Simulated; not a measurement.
# Run record: CoF2

System: CoF2, an experimental structure (space group P4_2/mnm); the cell holds 6 atoms. Source: COD entry 2100987, which need not be the ambient phase.

Computed with DFT, LDA+U, PAW, plane waves, scalar-relativistic.

The input:

```yaml
crystal:
  lattice:
    - [4.695, 0.0, 0.0]
    - [0.0, 4.695, 0.0]
    - [0.0, 0.0, 3.1817]
  atoms:
    - { symbol: Co, position: [0.0, 0.0, 0.0], spin: 0.3 }
    - { symbol: Co, position: [0.5, 0.5, 0.5], spin: 0.3 }
    - { symbol: F, position: [0.30341, 0.30341, 0.0] }
    - { symbol: F, position: [0.19659, 0.80341, 0.5] }
    - { symbol: F, position: [0.69659, 0.69659, 0.0] }
    - { symbol: F, position: [0.80341, 0.19659, 0.5] }
magnetization:
  spin_polarized: true
hamiltonian:
  xc: lda
  pseudopotentials: { kind: paw }
  hubbard: { sites: [{ species: Co, l: d, u_eff: 2.6 }] }
basis:
  ecutwfc: 420
kpoints:
  mp_grid: { grid: [5, 5, 7] }
scf:
  occupations: { method: fermi_dirac, width: 0.05 }
  lower_state_search: "off"
output:
  forces: true
  stress: true
```

What the program printed (shortened):

```
Co: projections on atomic orbitals take those of the free atom [Ne] 3s2 3p6 3d7 4s2, of charge +0.00 (hamiltonian.pseudopotentials.projection_atoms); the dataset's partial waves leave at most 1.4e-6 of an orbital's norm unspanned inside its sphere
F: projections on atomic orbitals take those of the free atom [He] 2s2 2p5, of charge +0.00 (hamiltonian.pseudopotentials.projection_atoms); the dataset's partial waves leave at most 1.6e-8 of an orbital's norm unspanned inside its sphere
Pseudopotentials: kind: paw
Pseudopotential: Co, paw, valence charge 17, recommended cutoff 420 eV (normal), Co.paw
Pseudopotential: F, paw, valence charge 7, recommended cutoff 420 eV (normal), F.paw
Functional definition: SPW92
Crystal: 6 atoms, lattice volume = 70.134 Å³
Basis set: ecut = 420 eV, 1395 PW (Γ)
Bands: 38, of which v1, the nominal top of the filled ones, is band 31 counted from 1 (30 counted from 0)
Symmetry: 16 space group operations
Space group: P42/mnm (ITA 136), of the structure as read, at distance tolerance 4.1e-5 Å
Magnetic group: BNS 136.495 (UNI 1155), of the structure as read, at distance tolerance 4.1e-5 Å
k-points: 24 of 175
Non-local potential: Co, projectors of the file, l = 0: 3, l = 1: 2, l = 2: 3, l = 3: 1
Non-local potential: F, projectors of the file, l = 0: 2, l = 1: 2, l = 2: 1
PAW frozen core: Co, regenerated for the run's functional, and the local potential with it (the file was generated under x = pbe(κ = 0.804, μ = 0.2195149727645171), c = pbe(β = 0.06672455060314922))
PAW frozen core: F, regenerated for the run's functional, and the local potential with it (the file was generated under x = pbe(κ = 0.804, μ = 0.2195149727645171), c = pbe(β = 0.06672455060314922))
Initial density: superposition of atomic densities (chi_scale 0.1, normalization cell, long waves kept (reshape's long-wave potential 0.02 eV rms))
Starting moments: Σ|m| = 0.6 μB on 2 of 6 sites
Initial wavefunctions: pseudopotential atomic-orbital guess
Functional: x = slater, c = lda
SCF iter   1: F=—  HF=-13337.816760 eV  |F-HF|=—  |Δ(HF+E_count)|=         —  Δρ=3.96e-1 (↑3.57e-1 ↓3.96e-1)  dr2=3.21e2  dr2_m=2.94e-1  M=0.135 μB ∫|m|=0.141 μB  β_m=0.30  ethr=3.10e-3  ⟨swp⟩=6.1  Hψ=6896  notcnv=0
preconditioner: auto → Kerker (q_TF=auto, 2.673 Å⁻¹)  [metal: Δε(μ)=0.005 eV  Ē_g=12.939 eV  σ=0.050 eV  W_gap=0.03  n_scr=18 (ndim 8)  ℏωp=30.1 eV  f_vac=0.070  D(μ)=12.28/eV (n_scr^D=196)]
spin=Collinear: Kerker preconditioning applied to the charge; magnetization (m = ρ↑ − ρ↓) channel mixes plain (no charge-response kernel on spin).
SCF iter   2: F=—  HF=-13295.425669 eV  |F-HF|=—  |Δ(HF+E_count)|=    4.24e1  Δρ=1.06e-1 (↑8.77e-2 ↓1.06e-1)  dr2=6.39e0  dr2_m=1.16e-1  M=0.730 μB ∫|m|=0.731 μB  β_m=1.00  ethr=3.10e-3  ⟨swp⟩=4.0  Hψ=4946  notcnv=0
SCF iter   3: F=—  HF=-13293.771079 eV  |F-HF|=—  |Δ(HF+E_count)|=    1.65e0  Δρ=6.07e-2 (↑4.70e-2 ↓6.07e-2)  dr2=2.17e0  dr2_m=1.98e-1  M=1.150 μB ∫|m|=1.152 μB  β_m=1.00  ethr=3.10e-3  ⟨swp⟩=2.9  Hψ=4099  notcnv=0
SCF iter   4: F=—  HF=-13294.199226 eV  |F-HF|=—  |Δ(HF+E_count)|=   4.28e-1  Δρ=4.36e-2 (↑4.36e-2 ↓1.82e-2)  dr2=6.22e-1  dr2_m=5.39e-1  M=1.831 μB ∫|m|=1.834 μB  β_m=1.00  ethr=3.10e-3  ⟨swp⟩=3.0  Hψ=4129  notcnv=0  defer=1
SCF iter   5: F=—  HF=-13294.448378 eV  |F-HF|=—  |Δ(HF+E_count)|=   2.49e-1  Δρ=2.28e-2 (↑9.45e-3 ↓2.28e-2)  dr2=3.18e-1  dr2_m=6.92e-2  M=2.001 μB ∫|m|=2.013 μB  β_m=1.00  ethr=1.00e-3  ⟨swp⟩=2.7  Hψ=3736  notcnv=0  defer=1
SCF iter   6: F=—  HF=-13294.795524 eV  |F-HF|=—  |Δ(HF+E_count)|=   3.47e-1  Δρ=6.51e-3 (↑6.51e-3 ↓4.71e-3)  dr2=3.86e-2  dr2_m=5.29e-3  M=2.000 μB ∫|m|=2.041 μB  β_m=0.30  ethr=5.12e-4  ⟨swp⟩=2.4  Hψ=3101  notcnv=0  defer=24
Mixer restart at iter 6: flushing history
spin-set hold released at iteration 6 (site moments contracting): the magnetisation degrees of freedom join the quasi-Newton model from the next iteration; the mixer history was flushed
SCF iter   7: F=—  HF=-13295.035383 eV  |F-HF|=—  |Δ(HF+E_count)|=   2.40e-1  Δρ=6.46e-3 (↑5.56e-3 ↓6.46e-3)  dr2=3.35e-2  dr2_m=9.75e-3  M=2.001 μB ∫|m|=2.071 μB  β_m=0.65  ethr=6.23e-5  ⟨swp⟩=2.0  Hψ=3298  notcnv=0  defer=24
SCF iter   8: F=—  HF=-13295.373809 eV  |F-HF|=—  |Δ(HF+E_count)|=   3.38e-1  Δρ=1.45e-2 (↑1.45e-2 ↓5.90e-3)  dr2=1.07e-1  dr2_m=2.02e-2  M=2.004 μB ∫|m|=2.180 μB  β_m=0.64  ethr=5.41e-5  ⟨swp⟩=2.6  Hψ=3606  notcnv=0  defer=24
SCF iter   9: F=—  HF=-13295.379785 eV  |F-HF|=—  |Δ(HF+E_count)|=   5.98e-3  Δρ=1.21e-2 (↑1.21e-2 ↓2.35e-3)  dr2=2.84e-2  dr2_m=2.49e-2  M=2.008 μB ∫|m|=2.171 μB  β_m=0.82  ethr=5.41e-5  ⟨swp⟩=2.1  Hψ=3958  notcnv=0  defer=83
SCF iter  10: F=—  HF=-13295.434599 eV  |F-HF|=—  |Δ(HF+E_count)|=   5.48e-2  Δρ=9.18e-3 (↑9.18e-3 ↓3.34e-3)  dr2=3.01e-2  dr2_m=1.51e-2  M=2.007 μB ∫|m|=2.142 μB  β_m=0.72  ethr=4.57e-5  ⟨swp⟩=2.0  Hψ=2924  notcnv=0  defer=83
SCF iter  11: F=—  HF=-13295.483596 eV  |F-HF|=—  |Δ(HF+E_count)|=   4.90e-2  Δρ=5.61e-3 (↑5.31e-3 ↓5.61e-3)  dr2=1.32e-2  dr2_m=1.37e-2  M=2.001 μB ∫|m|=2.141 μB  β_m=0.95  ethr=4.57e-5  ⟨swp⟩=2.1  Hψ=3276  notcnv=0  defer=84
SCF iter  12: F=—  HF=-13295.506227 eV  |F-HF|=—  |Δ(HF+E_count)|=   2.26e-2  Δρ=5.90e-3 (↑5.90e-3 ↓5.63e-3)  dr2=2.31e-3  dr2_m=2.03e-2  M=2.001 μB ∫|m|=2.185 μB  β_m=0.98  ethr=2.13e-5  ⟨swp⟩=2.0  Hψ=3801  notcnv=0  defer=82
SCF iter  13: F=—  HF=-13295.495419 eV  |F-HF|=—  |Δ(HF+E_count)|=   1.08e-2  Δρ=5.52e-3 (↑5.52e-3 ↓5.28e-3)  dr2=3.12e-3  dr2_m=1.78e-2  M=2.001 μB ∫|m|=2.169 μB  β_m=0.99  ethr=3.73e-6  ⟨swp⟩=2.6  Hψ=3192  notcnv=0  defer=82
SCF iter  14: F=—  HF=-13295.483939 eV  |F-HF|=—  |Δ(HF+E_count)|=   1.15e-2  Δρ=4.93e-3 (↑4.92e-3 ↓4.93e-3)  dr2=2.95e-3  dr2_m=1.45e-2  M=2.001 μB ∫|m|=2.152 μB  β_m=0.99  ethr=3.73e-6  ⟨swp⟩=1.1  Hψ=1754  notcnv=0  defer=82
SCF iter  15: F=—  HF=-13295.466406 eV  |F-HF|=—  |Δ(HF+E_count)|=   1.75e-2  Δρ=4.01e-3 (↑3.86e-3 ↓4.01e-3)  dr2=3.19e-3  dr2_m=8.81e-3  M=2.001 μB ∫|m|=2.124 μB  β_m=0.20  ethr=3.73e-6  ⟨swp⟩=1.9  Hψ=1840  notcnv=0  defer=82
SCF iter  16: F=—  HF=-13295.458542 eV  |F-HF|=—  |Δ(HF+E_count)|=   7.86e-3  Δρ=3.10e-3 (↑3.10e-3 ↓3.02e-3)  dr2=5.27e-4  dr2_m=5.81e-3  M=2.001 μB ∫|m|=2.107 μB  β_m=0.62  ethr=3.73e-6  ⟨swp⟩=2.0  Hψ=2637  notcnv=0  defer=82
SCF iter  17: F=—  HF=-13295.444524 eV  |F-HF|=—  |Δ(HF+E_count)|=   1.40e-2  Δρ=1.49e-3 (↑1.49e-3 ↓1.02e-3)  dr2=9.84e-4  dr2_m=6.65e-4  M=2.001 μB ∫|m|=2.073 μB  β_m=1.00  ethr=8.49e-7  ⟨swp⟩=2.0  Hψ=3308  notcnv=0  defer=82
SCF iter  18: F=—  HF=-13295.444918 eV  |F-HF|=—  |Δ(HF+E_count)|=   3.94e-4  Δρ=1.45e-3 (↑1.43e-3 ↓1.45e-3)  dr2=1.84e-3  dr2_m=1.68e-4  M=2.001 μB ∫|m|=2.069 μB  β_m=1.00  ethr=8.49e-7  ⟨swp⟩=2.0  Hψ=3512  notcnv=0  defer=81
SCF iter  19: F=—  HF=-13295.444500 eV  |F-HF|=—  |Δ(HF+E_count)|=   4.18e-4  Δρ=4.14e-4 (↑4.14e-4 ↓2.80e-4)  dr2=2.52e-4  dr2_m=1.53e-5  M=2.001 μB ∫|m|=2.068 μB  β_m=1.00  ethr=8.49e-7  ⟨swp⟩=2.0  Hψ=3304  notcnv=0  defer=81
SCF iter  20: F=—  HF=-13295.444472 eV  |F-HF|=—  |Δ(HF+E_count)|=   2.80e-5  Δρ=1.01e-4 (↑9.90e-5 ↓1.01e-4)  dr2=1.13e-5  dr2_m=1.23e-6  M=2.001 μB ∫|m|=2.067 μB  β_m=1.00  ethr=4.06e-7  ⟨swp⟩=2.1  Hψ=2682  notcnv=0  defer=81
SCF iter  21: F=—  HF=-13295.444466 eV  |F-HF|=—  |Δ(HF+E_count)|=   6.16e-6  Δρ=4.45e-5 (↑4.45e-5 ↓3.75e-5)  dr2=2.14e-6  dr2_m=7.40e-8  M=2.001 μB ∫|m|=2.067 μB  β_m=1.00  ethr=1.83e-8  ⟨swp⟩=2.0  Hψ=2571  notcnv=0  defer=81
SCF iter  22: F=—  HF=-13295.444465 eV  |F-HF|=—  |Δ(HF+E_count)|=   4.85e-7  Δρ=2.18e-5 (↑2.18e-5 ↓1.91e-5)  dr2=4.07e-7  dr2_m=1.11e-7  M=2.001 μB ∫|m|=2.067 μB  β_m=1.00  ethr=3.45e-9  ⟨swp⟩=2.0  Hψ=3234  notcnv=0  defer=81
SCF iter  23: F=—  HF=-13295.444465 eV  |F-HF|=—  |Δ(HF+E_count)|=   1.13e-7  Δρ=1.42e-5 (↑1.42e-5 ↓1.17e-5)  dr2=2.66e-7  dr2_m=2.59e-8  M=2.001 μB ∫|m|=2.067 μB  β_m=1.00  ethr=6.57e-10  ⟨swp⟩=2.6  Hψ=3022  notcnv=0  defer=81
SCF iter  24: F=-13295.444465 eV  HF=-13295.444465 eV  |F-HF|=8.49e-9  |Δ(HF+E_count)|=   8.24e-8  Δρ=2.87e-6 (↑2.31e-6 ↓2.87e-6)  dr2=1.61e-8  dr2_m=1.86e-10  M=2.001 μB ∫|m|=2.067 μB  ethr=1.61e-10  ⟨swp⟩=2.9  Hψ=5989  notcnv=0
the last iteration of the SCF fills more bands at one k-point than at another: 32 at σ=↑ k=1 and 33 at σ=↑ k=0; 30 at every k-point of σ=↓ (a band counts as filled where it holds over half of its capacity, the bands of one level by their mean; [...]
The SCF converged. Along the directions that its mixing steps explored, a Ritz value of the dielectric operator 1 − χ₀K read negative at each of the last 4 readings (its real part and the size of its imaginary part sum to between -0.43 and -0.38).
SCF 1 converged in 24 iterations: F = -13295.444465 eV  dr2 = 1.61e-8
  greatest PAW one-centre occupation: 1.003 electrons in one spin orbital (limit 2), on the Co atom at site 1 (counted from 0), in its partial waves of l = 1
No search for a lower state was made along the close's negative reading: the deck asks for none (scf.lower_state_search: off) (following: asked_to_warn; scf.lower_state_search in the input reference).
SCF converged after 24 iterations
Magnetization: 2.0007 μB (32.0004 up, 29.9996 down)
Absolute magnetization: 2.0645 μB (∫|ρ↑−ρ↓|, with the PAW one-centre terms)
Spin contamination: 0.0131 ħ² per cell (⟨S²⟩ above its minimum at these occupations)
Per-site moments (μB) at R_I (Å): [(0.9061, 0.8310), (0.9061, 0.8310), (0.0157, 0.8310), (0.0157, 0.8310), (0.0157, 0.8310), (0.0157, 0.8310)]
Free energy (F): -13295.444465 eV
Harris-Foulkes:  -13295.444465 eV  (|F-HF|=8.49e-9)
Internal energy: -13295.438824 eV  (E = F + TS)
E sigma→0 (E₀):  -13295.441644 eV
Entropy (-TS):   -0.005641 eV (-0.940 meV/atom)
Fermi energy:    6.015249 eV
--- Per-component energies (eV) ---
  E_band       = -1000.471791
  E_kinetic    = 1698.274430
  E_local      = -9944.515359  (includes V_loc(G=0)·N_el)
  E_nonlocal   = 1243.713374
  E_hartree    = 4031.342574
  E_xc         = -613.979924
  E_vxc        = -795.758175  (∫ρ·V_xc dr)
  E_hubbard    = 1.254181  (on-site DFT+U / exact-exchange correction)
  E_vhub       = -16.805749  (the Hubbard potential's part of the band-sum identity)
  E_paw        = -3657.730189  (= ΣΔE_a)
  E_vpaw       = -1248.085523  (= ΣTr[D̂ρ^β])
  E_aug_tail   = 0.008526  (compensation charges beyond the density's cutoff)
  E_ewald      = -6055.095945
  E_core_change = 1.289508  (= ΣΔE_core)
  E_smearing   = -0.005641  (= −TS)
  E_closure    = 0.000000  (closes the sum)
  Σ components = -13295.444465   (vs F -13295.444465, Δ=0.00e0)
--- Forces (eV/Å), atoms counted from 1 ---
  atom   1  Co     0.00000000    -0.00000000     0.00000000
  atom   2  Co     0.00000000     0.00000000     0.00000000
  atom   3  F     -0.53588008    -0.53588008     0.00000000
  atom   4  F      0.53588008    -0.53588008     0.00000000
  atom   5  F      0.53588008     0.53588008     0.00000000
  atom   6  F     -0.53588008     0.53588008     0.00000000
  max |Σ_I F_I| component: 3.33e-16 eV/Å
--- Stress (GPa, compression-positive) ---
      -19.644957       0.000000       0.000000
        0.000000     -19.644957       0.000000
        0.000000       0.000000     -13.455162
  P = ⅓ Tr σ = -17.5817 GPa (-175.817 kbar)
```

Among 16 converged runs of this cell from various starts and settings, this end is 350 meV/atom above the lowest found (antiferromagnetic, site moments Co1 2.55, Co2 -2.55 μB, total 0.00 μB per cell, a gap of 2.08 eV on the k-mesh).

A static U favours moments and orbital order; the result depends on U and need not be the measured state.

The run took 8.2 s on 2 threads of x86-64 server CPU, on a shared host, peak memory 0.49 GiB.
